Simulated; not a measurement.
## ZnAg (Pm-3m), a sublattice moved along a line

The calculation used DFT r2SCAN, scalar-relativistic, plane waves, PAW. Cutoff 500 eV, Γ-centred 16×16×16 k-points, Gaussian smearing of 0.15 eV. No spin polarisation. Energies are free energies at this smearing, counted from the undisturbed cell; pressure is positive in compression.

The undisturbed cell (as given, not relaxed at this level; it stands at -1.5 GPa, and it needn't be the usual structure):

```
Zn Ag
1.0
     3.15600    0.00000    0.00000
     0.00000    3.15600    0.00000
     0.00000    0.00000    3.15600
Zn Ag
1 1
Direct
  0.50000 0.50000 0.50000
  0.00000 0.00000 0.00000
```

Every Ag atom is moved by x along the Cartesian unit vector (-0.577, -0.577, -0.577); the cell and all other atoms stay fixed. The cell is metallic on the mesh throughout.

| x (Å) | ΔE (meV/cell) | force along x on the moved atoms (eV/Å) | pressure (GPa) |
| --- | --- | --- | --- |
| -0.1000 | 16.9 | 0.34 | -1.1 |
| -0.0500 | 4.2 | 0.17 | -1.4 |
| 0.0000 | 0.0 | 0.00 | -1.5 |
| 0.0125 | 0.3 | ? | ? |
| 0.0250 | 1.0 | -0.08 | -1.5 |
| 0.0375 | 2.3 | ? | ? |
| 0.0625 | 6.5 | -0.21 | -1.4 |
| 0.0750 | 9.5 | -0.25 | -1.3 |
| 0.0875 | 12.9 | -0.30 | -1.2 |

By symmetry 0.1000 repeats -0.1000, -0.0750 repeats 0.0750, 0.0500 repeats -0.0500, -0.0250 repeats 0.0250 in energy, with the opposite slope along the path.

Problem. Give the withheld values.

Solution. force along x on the moved atoms (eV/Å) at x (Å) = 0.0125: -0.04; pressure (GPa) at x (Å) = 0.0125: -1.5; force along x on the moved atoms (eV/Å) at x (Å) = 0.0375: -0.13; pressure (GPa) at x (Å) = 0.0375: -1.5.

Cost: 9 of the runs behind this (r2SCAN single point; inputs of 2 atoms) took 14 to 70 s of wall time each (median 50 s), on one thread of Arm Neoverse V1 or Arm Neoverse V2. Launch command: `dft run input.yaml --threads 1 --pin off --max-ram 2560MiB --backend cpu --events-out ev --progress --plain --runs-dir out`. The hosts were shared, so the times are rough. The program was a development build.
